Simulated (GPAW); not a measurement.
The system is MoS2.

```
Mo S
1.0
     3.22746    0.00000    0.00000
    -1.61373    2.79507    0.00000
     0.00000    0.00000    6.31247
Mo S
1 2
Direct
  0.00000 0.00000 0.50000
  0.66667 0.33333 0.74468
  0.33333 0.66667 0.25532
```

Measurements of this composition are mostly on another form, of space group No. 194.

| Item | Value |
| --- | --- |
| Program | GPAW 26.7.0 |
| Task | relaxation of cell and atoms |
| Functional | PBE |
| Potentials or basis | GPAW PAW data sets (gpaw-data 1.2.1) |
| Cutoff | 600 eV |
| Basis | pw |
| k mesh | 9 × 9 × 4 |
| Occupations | fermi-dirac, width 0.05 eV |
| Spin | no spin polarisation |

At the start: pressure 1.0 GPa; volume 18.98 Å³/atom.

How do energy, volume and symmetry change on relaxing?

Over 14 steps the energy falls by 6.2 meV/atom and the volume is 19.99 Å³/atom (+5.3 %); space group P-3m1 (No. 164, to 0.05 Å).

The path:
```csv
step,energy change (eV),largest force (eV/Å),pressure (GPa),volume (Å³)
1,0.0000,0.2880,1.03,56.94
2,-0.0035,0.1849,0.42,57.04
3,-0.0071,0.0195,-0.70,57.19
4,-0.0078,0.0438,-0.75,57.14
5,-0.0104,0.0925,-0.44,56.78
6,-0.0109,0.0595,-0.04,56.62
7,-0.0110,0.0268,0.20,56.57
8,-0.0111,0.0130,0.29,56.57
9,-0.0115,0.0242,0.50,56.66
10,-0.0123,0.0646,0.71,56.89
11,-0.0139,0.1031,0.86,57.48
12,-0.0161,0.1014,0.74,58.44
13,-0.0180,0.0489,0.34,59.46
14,-0.0185,0.0079,0.06,59.96
```

Final structure:
```
Mo S
1.0
     3.19219    0.00000    0.00000
    -1.59609    2.76452    0.00000
     0.00000    0.00000    6.79410
Mo S
1 2
Direct
  0.00000 0.00000 0.50000
  0.66667 0.33333 0.73302
  0.33333 0.66667 0.26698
```

Caveat: the real-space grid changes only in steps as the cell moves; this functional lacks dispersion, which binds the layers, so the pressure and a relaxed spacing across them are unreliable.

The PBE cell relaxation behind this (3 atoms in its input) needed 7.7 min on one thread of Arm Neoverse V1. The host was shared, so the time is rough.
